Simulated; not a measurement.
# LiAg: what the functional changes

How much do pressure and electronic structure of LiAg hang on the functional? The cell is held and solved under LDA, PBEsol, r²SCAN. Some runs scale the volume too.

Method: DFT, scalar-relativistic, functionals as named in each step.

**1. The structure to begin with**

Symmetry: Pm-3m, No. 221, cubic system. Conventional cell: a = 3.168 Å, b = 3.168 Å, c = 3.168 Å, α = 90.00°, β = 90.00°, γ = 90.00°. Li (site symmetry m-3m) is surrounded by 8 Ag at 2.74 Å. Ag (site symmetry m-3m) has 8 Li at 2.74 Å as nearest neighbours.

As a file:

```cif
data_structure
_symmetry_space_group_name_H-M 'P 1'
_symmetry_Int_Tables_number 1
_cell_length_a 3.1680
_cell_length_b 3.1680
_cell_length_c 3.1680
_cell_angle_alpha 90.000
_cell_angle_beta 90.000
_cell_angle_gamma 90.000
_cell_volume 31.79
loop_
_atom_site_label
_atom_site_type_symbol
_atom_site_fract_x
_atom_site_fract_y
_atom_site_fract_z
_atom_site_occupancy
Li1 Li 0.00000 0.00000 0.00000 1
Ag1 Ag 0.50000 0.50000 0.50000 1
```

Atoms are numbered in the order of the input: Li1, Ag2.

**2. LDA, LAPW**

File input.yaml:

```yaml
crystal:
  lattice:
    - [3.168, 0.0, 0.0]
    - [0.0, 3.168, 0.0]
    - [0.0, 0.0, 3.168]
  atoms:
    - { symbol: Li, position: [0.0, 0.0, 0.0] }
    - { symbol: Ag, position: [0.5, 0.5, 0.5] }
kpoints:
  mp_grid: { grid: [10, 10, 10] }
  band_path:
    path:
      - [0.0, 0.0, 0.0]
      - [0.0, 0.5, 0.0]
      - [0.5, 0.5, 0.0]
      - [0.0, 0.0, 0.0]
      - [0.5, 0.5, 0.5]
      - [0.0, 0.5, 0.0]
      - [0.5, 0.5, 0.5]
      - [0.5, 0.5, 0.0]
    npoints: 5
scf:
  occupations: { method: fermi_dirac, width: 0.05 }
hamiltonian:
  xc: lda
  pseudopotentials: { kind: all_electron, lapw: { basis_error: 0.001 } }
output:
  forces: true
  stress: true
  eigenvalues: true
```

Standard output, cut to the lines that bear on the results:

```text
LAPW: plane waves up to 7.133 Å⁻¹, error target 1.0e-3 eV per atom; small_component_spin mean_spin; Li in spheres of 1.160 Å, 3 of its electrons in bands, Dirac shells []; Ag in spheres of 1.584 Å, 19 of its electrons in bands, Dirac shells []
[...]
Pseudopotentials: kind: all_electron
Pseudopotential: Li, LAPW, valence charge 3, Koelling and Harmon's equation, gaussian nucleus
Pseudopotential: Ag, LAPW, valence charge 19, Koelling and Harmon's equation, gaussian nucleus
Functional definition: SPW92
[...]
Crystal: 2 atoms, lattice volume = 31.795 Å³
Basis set: ecut = 193.84534425076856 eV, 179 PW (Γ), exchange–correlation at level 2
Bands: 15, of which v1, the nominal top of the filled ones, is band 11 counted from 1 (10 counted from 0)
Symmetry: 48 space group operations
Space group: Pm-3m (ITA 221), of the structure as read, at distance tolerance 3.2e-5 Å
k-points: 56 of 1000
[...]
SCF iter   1: F=—  HF=-144726.701894 eV  |F-HF|=—  |Δ(HF+E_count)|=         —  Δρ=1.91e-2  dr2=1.59e-1  ethr=7.19e-4  ⟨swp⟩=2.7  Hψ=5775  notcnv=0
[...]
SCF iter   8: F=-144726.070334 eV  HF=-144726.070334 eV  |F-HF|=1.25e-9  |Δ(HF+E_count)|=   4.80e-8  Δρ=5.76e-7  dr2=1.68e-10  ethr=1.03e-10  ⟨swp⟩=2.1  Hψ=2311  notcnv=0
[...]
NSCF: frozen V_eff on 36 k-points
SCF converged after 8 iterations
Free energy (F): -144726.070334 eV
[...]
E sigma→0 (E₀):  -144726.068261 eV
Entropy (-TS):   -0.004148 eV (-2.074 meV/atom)
Fermi energy:    10.657526 eV
[...]
--- Forces (eV/Å), atoms counted from 1 ---
  atom   1  Li    -0.00000000     0.00000000     0.00000000
  atom   2  Ag     0.00000000    -0.00000000     0.00000000
[...]
--- Stress (GPa, compression-positive) ---
       -5.459144      -0.000000       0.000000
       -0.000000      -5.459144       0.000000
        0.000000       0.000000      -5.459144
  P = ⅓ Tr σ = -5.4591 GPa (-54.591 kbar)
--- Band table (eV; the first three rows and the last of 56) ---
  k-point 0: bands = ["-81.2893", "-44.8173", "-44.8173", "-44.8173", "-34.1653", "4.4915", "5.3051", "5.3051", "6.7119", "6.7119", "6.7119", "17.3437", "17.3437", "17.3437", "22.2651"]
[...]
```

Run time: 8.2 s. Hardware: 1 thread, shared host.

Result: pressure -5.46 GPa; no gap.

**3. LDA, PAW**

input.yaml: that of step 2 with these lines changed.

```diff
@@ -25,3 +25,3 @@
   xc: lda
-  pseudopotentials: { kind: all_electron, lapw: { basis_error: 0.001 } }
+  pseudopotentials: { kind: paw }
 output:
@@ -30 +30,2 @@
   eigenvalues: true
+  efg: { contact_densities: true }
```

Standard output, cut to the lines that bear on the results:

```text
Ag: output.efg is read without spin–orbit coupling, which moves field gradients at and beside such atoms by some per cent and up to a factor of two; PAW files take it under magnetization.noncollinear and magnetization.spin_orbit
[...]
Pseudopotentials: kind: paw
Pseudopotential: Li, paw, valence charge 3, recommended cutoff 420 eV (normal)
Pseudopotential: Ag, paw, valence charge 19, recommended cutoff 420 eV (normal)
[... 1 set-up line as earlier in the session ...]
[...]
Crystal: 2 atoms, lattice volume = 31.795 Å³
Basis set: ecut = 420 eV, 619 PW (Γ)
Bands: 15, of which v1, the nominal top of the filled ones, is band 11 counted from 1 (10 counted from 0)
[... 2 set-up lines as earlier in the session ...]
k-points: 56 of 1000
[...]
--- Forces (eV/Å), atoms counted from 1 ---
  atom   1  Li    -0.00000000     0.00000000    -0.00000000
  atom   2  Ag     0.00000000    -0.00000000    -0.00000000
[...]
--- Stress (GPa, compression-positive) ---
       -5.463288       0.000000       0.000000
       -0.000000      -5.463288       0.000000
       -0.000000       0.000000      -5.463288
  P = ⅓ Tr σ = -5.4633 GPa (-54.633 kbar)
--- PAW observables at the nuclei: V_zz in 10²¹ V/m², potentials from the cell's mean, atoms counted from 1 ---
  atom   1  Li V_zz =    +0.000000   η = 0.0000   by run symmetry: forbidden
            electrostatic potential = -170.707331 V   contact ρ = 91.531561 e/Å³
  atom   2  Ag V_zz =    -0.000000   η = 0.0000   by run symmetry: forbidden
            electrostatic potential = -7474.875015 V   contact ρ = 944581.928397 e/Å³
--- Band table (eV; the first three rows and the last of 56) ---
  k-point 0: bands = ["-82.0201", "-45.5415", "-45.5415", "-45.5415", "-34.8409", "3.7876", "4.6037", "4.6037", "6.0089", "6.0089", "6.0089", "16.6414", "16.6414", "16.6414", "21.5546"]
[...]
```

Wall time 3.6 s (1 thread, shared host).

Read from it: pressure -5.46 GPa; no gap.

**4. PBEsol, LAPW**

input.yaml: that of step 3 with these lines changed.

```diff
@@ -24,4 +24,4 @@
 hamiltonian:
-  xc: lda
-  pseudopotentials: { kind: paw }
+  xc: pbesol
+  pseudopotentials: { kind: all_electron, lapw: { basis_error: 0.001 } }
 output:
@@ -30,2 +30 @@
   eigenvalues: true
-  efg: { contact_densities: true }
```

Standard output, cut to the lines that bear on the results:

```text
LAPW: plane waves up to 7.133 Å⁻¹, error target 1.0e-3 eV per atom; small_component_spin mean_spin; Li in spheres of 1.160 Å, 3 of its electrons in bands, Dirac shells []; Ag in spheres of 1.584 Å, 19 of its electrons in bands, Dirac shells []
[...]
[... 3 set-up lines as earlier in the session ...]
Functional definition: PBEsol
[...]
Crystal: 2 atoms, lattice volume = 31.795 Å³
Basis set: ecut = 193.83354982927608 eV, 179 PW (Γ), exchange–correlation at level 2
Bands: 15, of which v1, the nominal top of the filled ones, is band 11 counted from 1 (10 counted from 0)
[... 2 set-up lines as earlier in the session ...]
k-points: 56 of 1000
[...]
SCF iter   8: F=-144791.378675 eV  HF=-144791.378675 eV  |F-HF|=1.28e-9  |Δ(HF+E_count)|=   4.69e-8  Δρ=5.90e-7  dr2=1.76e-10  ethr=1.02e-10  ⟨swp⟩=2.1  Hψ=2310  notcnv=0
[...]
NSCF: frozen V_eff on 36 k-points
SCF converged after 8 iterations
Free energy (F): -144791.378675 eV
[...]
E sigma→0 (E₀):  -144791.376750 eV
Entropy (-TS):   -0.003850 eV (-1.925 meV/atom)
Fermi energy:    10.864616 eV
[...]
--- Forces (eV/Å), atoms counted from 1 ---
  atom   1  Li    -0.00000000     0.00000000    -0.00000000
  atom   2  Ag     0.00000000    -0.00000000    -0.00000000
[...]
--- Stress (GPa, compression-positive) ---
       -2.739483       0.000000       0.000000
        0.000000      -2.739483       0.000000
        0.000000       0.000000      -2.739483
  P = ⅓ Tr σ = -2.7395 GPa (-27.395 kbar)
--- Band table (eV; the first three rows and the last of 56) ---
  k-point 0: bands = ["-81.2198", "-44.6977", "-44.6977", "-44.6977", "-34.3180", "4.6801", "5.4980", "5.4980", "6.9014", "6.9014", "6.9014", "17.6192", "17.6192", "17.6192", "22.3406"]
[...]
```

It took 8.4 s on 1 thread, shared host.

Result: pressure -2.74 GPa; no gap.

**5. PBEsol, PAW**

input.yaml: that of step 4 with these lines changed.

```diff
@@ -25,3 +25,3 @@
   xc: pbesol
-  pseudopotentials: { kind: all_electron, lapw: { basis_error: 0.001 } }
+  pseudopotentials: { kind: paw }
 output:
@@ -30 +30,2 @@
   eigenvalues: true
+  efg: { contact_densities: true }
```

Standard output, cut to the lines that bear on the results:

```text
Ag: output.efg is read without spin–orbit coupling, which moves field gradients at and beside such atoms by some per cent and up to a factor of two; PAW files take it under magnetization.noncollinear and magnetization.spin_orbit
[...]
[... 4 set-up lines as earlier in the session ...]
[...]
Crystal: 2 atoms, lattice volume = 31.795 Å³
Basis set: ecut = 420 eV, 619 PW (Γ), exchange–correlation on 48×48×48 points (8 copies of the dense FFT grid, shifted against one another)
Bands: 15, of which v1, the nominal top of the filled ones, is band 11 counted from 1 (10 counted from 0)
[... 2 set-up lines as earlier in the session ...]
k-points: 56 of 1000
[...]
--- Forces (eV/Å), atoms counted from 1 ---
  atom   1  Li    -0.00000000     0.00000000     0.00000000
  atom   2  Ag    -0.00000000     0.00000000     0.00000000
[...]
--- Stress (GPa, compression-positive) ---
       -2.728002       0.000000      -0.000000
       -0.000000      -2.728002       0.000000
        0.000000       0.000000      -2.728002
  P = ⅓ Tr σ = -2.7280 GPa (-27.280 kbar)
--- PAW observables at the nuclei: V_zz in 10²¹ V/m², potentials from the cell's mean, atoms counted from 1 ---
  atom   1  Li V_zz =    +0.000000   η = 0.0000   by run symmetry: forbidden
            electrostatic potential = -171.628347 V   contact ρ = 93.187526 e/Å³
  atom   2  Ag V_zz =    +0.000000   η = 0.0000   by run symmetry: forbidden
            electrostatic potential = -7474.827623 V   contact ρ = 947028.635750 e/Å³
--- Band table (eV; the first three rows and the last of 56) ---
  k-point 0: bands = ["-81.9223", "-45.4018", "-45.4018", "-45.4018", "-34.9998", "3.9790", "4.7998", "4.7998", "6.2029", "6.2029", "6.2029", "16.9207", "16.9207", "16.9207", "21.6362"]
[...]
```

It took 3.8 s on 1 thread, shared host.

Read from it: pressure -2.73 GPa; no gap.

**6. r²SCAN, LAPW**

input.yaml: that of step 5 with these lines changed.

```diff
@@ -24,4 +24,4 @@
 hamiltonian:
-  xc: pbesol
-  pseudopotentials: { kind: paw }
+  xc: r2scan
+  pseudopotentials: { kind: all_electron, lapw: { basis_error: 0.001 } }
 output:
@@ -30,2 +30 @@
   eigenvalues: true
-  efg: { contact_densities: true }
```

Standard output, cut to the lines that bear on the results:

```text
LAPW: plane waves up to 7.131 Å⁻¹, error target 1.0e-3 eV per atom; small_component_spin mean_spin; Li in spheres of 1.160 Å, 3 of its electrons in bands, Dirac shells []; Ag in spheres of 1.584 Å, 19 of its electrons in bands, Dirac shells []
[...]
[... 3 set-up lines as earlier in the session ...]
Functional definition: r2SCAN
[...]
Crystal: 2 atoms, lattice volume = 31.795 Å³
Basis set: ecut = 193.7531883219344 eV, 179 PW (Γ), exchange–correlation at level 3
Bands: 15, of which v1, the nominal top of the filled ones, is band 11 counted from 1 (10 counted from 0)
[... 2 set-up lines as earlier in the session ...]
k-points: 56 of 1000
[...]
SCF iter   7: F=-144882.388313 eV  HF=-144882.388313 eV  |F-HF|=7.63e-8  |Δ(HF+E_count)|=   1.69e-6  Δρ=7.28e-6  dr2=2.81e-8  dr2_τ=1.10e-8  ethr=5.29e-9  ⟨swp⟩=3.0  Hψ=2492  notcnv=0
[...]
NSCF: frozen V_eff on 36 k-points
SCF converged after 7 iterations
Free energy (F): -144882.388313 eV
[...]
E sigma→0 (E₀):  -144882.386445 eV
Entropy (-TS):   -0.003735 eV (-1.867 meV/atom)
Fermi energy:    11.006656 eV
[...]
--- Forces (eV/Å), atoms counted from 1 ---
  atom   1  Li    -0.00000000    -0.00000000     0.00000000
  atom   2  Ag     0.00000000     0.00000000     0.00000000
[...]
--- Stress (GPa, compression-positive) ---
       -1.291580       0.000000       0.000000
        0.000000      -1.291580       0.000000
        0.000000       0.000000      -1.291580
  P = ⅓ Tr σ = -1.2916 GPa (-12.916 kbar)
--- Band table (eV; the first three rows and the last of 56) ---
  k-point 0: bands = ["-83.9169", "-46.4982", "-46.4982", "-46.4982", "-36.5588", "4.4932", "5.2502", "5.2502", "6.6842", "6.6842", "6.6842", "18.2566", "18.2566", "18.2566", "22.8782"]
[...]
```

It took 10 s on 1 thread, shared host.

This run gives: pressure -1.29 GPa; no gap.

**7. r²SCAN, PAW**

input.yaml: that of step 6 with these lines changed.

```diff
@@ -25,3 +25,3 @@
   xc: r2scan
-  pseudopotentials: { kind: all_electron, lapw: { basis_error: 0.001 } }
+  pseudopotentials: { kind: paw }
 output:
@@ -30 +30,2 @@
   eigenvalues: true
+  efg: { contact_densities: true }
```

Standard output, cut to the lines that bear on the results:

```text
Ag: output.efg is read without spin–orbit coupling, which moves field gradients at and beside such atoms by some per cent and up to a factor of two; PAW files take it under magnetization.noncollinear and magnetization.spin_orbit
[...]
[... 1 set-up line as earlier in the session ...]
Pseudopotential: Li, paw, valence charge 3, recommended cutoff 500 eV (meta_gga)
Pseudopotential: Ag, paw, valence charge 19, recommended cutoff 500 eV (meta_gga)
[... 1 set-up line as earlier in the session ...]
[...]
Crystal: 2 atoms, lattice volume = 31.795 Å³
Basis set: ecut = 500 eV, 799 PW (Γ), exchange–correlation on 96×96×96 points (64 copies of the dense FFT grid, shifted against one another)
Bands: 15, of which v1, the nominal top of the filled ones, is band 11 counted from 1 (10 counted from 0)
[... 2 set-up lines as earlier in the session ...]
k-points: 56 of 1000
[...]
--- Forces (eV/Å), atoms counted from 1 ---
  atom   1  Li    -0.00000000     0.00000000     0.00000000
  atom   2  Ag     0.00000000    -0.00000000    -0.00000000
[...]
--- Stress (GPa, compression-positive) ---
       -1.297583       0.000000       0.000000
        0.000000      -1.297583       0.000000
        0.000000       0.000000      -1.297583
  P = ⅓ Tr σ = -1.2976 GPa (-12.976 kbar)
--- PAW observables at the nuclei: V_zz in 10²¹ V/m², potentials from the cell's mean, atoms counted from 1 ---
  atom   1  Li V_zz =    -0.000000   η = 0.0000   by run symmetry: forbidden
            electrostatic potential = -172.440238 V   contact ρ = 94.267598 e/Å³
  atom   2  Ag V_zz =    +0.000000   η = 0.0000   by run symmetry: forbidden
            electrostatic potential = -7474.927003 V   contact ρ = 947815.425588 e/Å³
--- Band table (eV; the first three rows and the last of 56) ---
  k-point 0: bands = ["-84.5965", "-47.1817", "-47.1817", "-47.1817", "-37.2434", "3.7938", "4.5550", "4.5550", "5.9899", "5.9899", "5.9899", "17.5641", "17.5641", "17.5641", "22.1796"]
[...]
```

Wall time 7.2 s (1 thread, shared host).

This run gives: pressure -1.30 GPa; no gap.

**8. r²SCAN, LAPW, volume × 1.04**

File input.yaml:

```yaml
crystal:
  lattice:
    - [3.2096889913, 0.0, 0.0]
    - [0.0, 3.2096889913, 0.0]
    - [0.0, 0.0, 3.2096889913]
  atoms:
    - { symbol: Li, position: [0.0, 0.0, 0.0] }
    - { symbol: Ag, position: [0.5, 0.5, 0.5] }
kpoints:
  mp_grid: { grid: [10, 10, 10] }
scf:
  occupations: { method: fermi_dirac, width: 0.05 }
hamiltonian:
  xc: r2scan
  pseudopotentials: { kind: all_electron, lapw: { basis_error: 0.001 } }
output:
  forces: true
  stress: true
  eigenvalues: true
```

Standard output, cut to the lines that bear on the results:

```text
LAPW: plane waves up to 7.022 Å⁻¹, error target 1.0e-3 eV per atom; small_component_spin mean_spin; Li in spheres of 1.175 Å, 3 of its electrons in bands, Dirac shells []; Ag in spheres of 1.605 Å, 19 of its electrons in bands, Dirac shells []
[...]
[... 4 set-up lines as earlier in the session ...]
[...]
Crystal: 2 atoms, lattice volume = 33.067 Å³
Basis set: ecut = 187.83818917418074 eV, 179 PW (Γ), exchange–correlation at level 3
Bands: 15, of which v1, the nominal top of the filled ones, is band 11 counted from 1 (10 counted from 0)
[... 2 set-up lines as earlier in the session ...]
k-points: 56 of 1000
[...]
SCF iter   7: F=-144882.372211 eV  HF=-144882.372211 eV  |F-HF|=7.03e-8  |Δ(HF+E_count)|=   4.96e-7  Δρ=6.93e-6  dr2=2.71e-8  dr2_τ=9.35e-9  ethr=4.82e-9  ⟨swp⟩=3.0  Hψ=2502  notcnv=0
[...]
SCF converged after 7 iterations
Free energy (F): -144882.372211 eV
[...]
E sigma→0 (E₀):  -144882.370085 eV
Entropy (-TS):   -0.004252 eV (-2.126 meV/atom)
Fermi energy:    10.455714 eV
[...]
--- Forces (eV/Å), atoms counted from 1 ---
  atom   1  Li    -0.00000000     0.00000000    -0.00000000
  atom   2  Ag     0.00000000    -0.00000000    -0.00000000
[...]
--- Stress (GPa, compression-positive) ---
       -2.704698       0.000000       0.000000
        0.000000      -2.704698       0.000000
        0.000000       0.000000      -2.704698
  P = ⅓ Tr σ = -2.7047 GPa (-27.047 kbar)
--- Band table (eV; the first three rows and the last of 56) ---
  k-point 0: bands = ["-84.3877", "-46.9727", "-46.9727", "-46.9727", "-37.1764", "4.1102", "4.8431", "4.8431", "6.1756", "6.1756", "6.1756", "17.5592", "17.5592", "17.5592", "22.0423"]
[...]
```

Wall time 9 s (1 thread, shared host).

In short: pressure -2.70 GPa; no gap.

**9. r²SCAN, PAW, volume × 1.04**

input.yaml: that of step 8 with these lines changed.

```diff
@@ -14,3 +14,3 @@
   xc: r2scan
-  pseudopotentials: { kind: all_electron, lapw: { basis_error: 0.001 } }
+  pseudopotentials: { kind: paw }
 output:
@@ -19 +19,2 @@
   eigenvalues: true
+  efg: { contact_densities: true }
```

Standard output, cut to the lines that bear on the results:

```text
Ag: output.efg is read without spin–orbit coupling, which moves field gradients at and beside such atoms by some per cent and up to a factor of two; PAW files take it under magnetization.noncollinear and magnetization.spin_orbit
[...]
[... 4 set-up lines as earlier in the session ...]
[...]
Crystal: 2 atoms, lattice volume = 33.067 Å³
Basis set: ecut = 500 eV, 847 PW (Γ), exchange–correlation on 96×96×96 points (64 copies of the dense FFT grid, shifted against one another)
Bands: 15, of which v1, the nominal top of the filled ones, is band 11 counted from 1 (10 counted from 0)
[... 2 set-up lines as earlier in the session ...]
k-points: 56 of 1000
[...]
--- Forces (eV/Å), atoms counted from 1 ---
  atom   1  Li    -0.00000000     0.00000000    -0.00000000
  atom   2  Ag     0.00000000    -0.00000000    -0.00000000
[...]
--- Stress (GPa, compression-positive) ---
       -2.708726       0.000000       0.000000
        0.000000      -2.708726       0.000000
        0.000000       0.000000      -2.708726
  P = ⅓ Tr σ = -2.7087 GPa (-27.087 kbar)
--- PAW observables at the nuclei: V_zz in 10²¹ V/m², potentials from the cell's mean, atoms counted from 1 ---
  atom   1  Li V_zz =    +0.000000   η = 0.0000   by run symmetry: forbidden
            electrostatic potential = -171.789835 V   contact ρ = 94.233366 e/Å³
  atom   2  Ag V_zz =    +0.000000   η = 0.0000   by run symmetry: forbidden
            electrostatic potential = -7474.445633 V   contact ρ = 947813.256124 e/Å³
--- Band table (eV; the first three rows and the last of 56) ---
  k-point 0: bands = ["-85.0408", "-47.6298", "-47.6298", "-47.6298", "-37.8341", "3.4375", "4.1744", "4.1744", "5.5078", "5.5078", "5.5078", "16.8934", "16.8934", "16.8934", "21.3709"]
[...]
```

It took 5.8 s on 1 thread, shared host.

Read from it: pressure -2.71 GPa; no gap.

**10. Comparison**

| run | pressure (GPa) | SCF cycles, all passes |
| --- | --- | --- |
| LDA, LAPW | -5.46 | 8 |
| LDA, PAW | -5.46 | 6 |
| PBEsol, LAPW | -2.74 | 8 |
| PBEsol, PAW | -2.73 | 6 |
| r²SCAN, LAPW | -1.29 | 7 |
| r²SCAN, PAW | -1.30 | 6 |
| r²SCAN, LAPW, volume × 1.04 | -2.70 | 7 |
| r²SCAN, PAW, volume × 1.04 | -2.71 | 6 |

**11. Results**

| quantity | value |
| --- | --- |
| pressure, LDA (LAPW) | -5.46 GPa |
| pressure, PBEsol (LAPW) | -2.74 GPa |
| pressure, r²SCAN (LAPW) | -1.29 GPa |
| pressure, r²SCAN, LAPW, volume × 1.04 | -2.70 GPa |

**Reading.** LAPW pressures run LDA (-5.5 GPa) < PBEsol (-2.7 GPa) < r²SCAN (-1.3 GPa); a lower pressure means a smaller equilibrium volume. Over the pairs set side by side here (LDA, PBEsol, r²SCAN, r²SCAN), PAW stays within 0.01 GPa of LAPW.
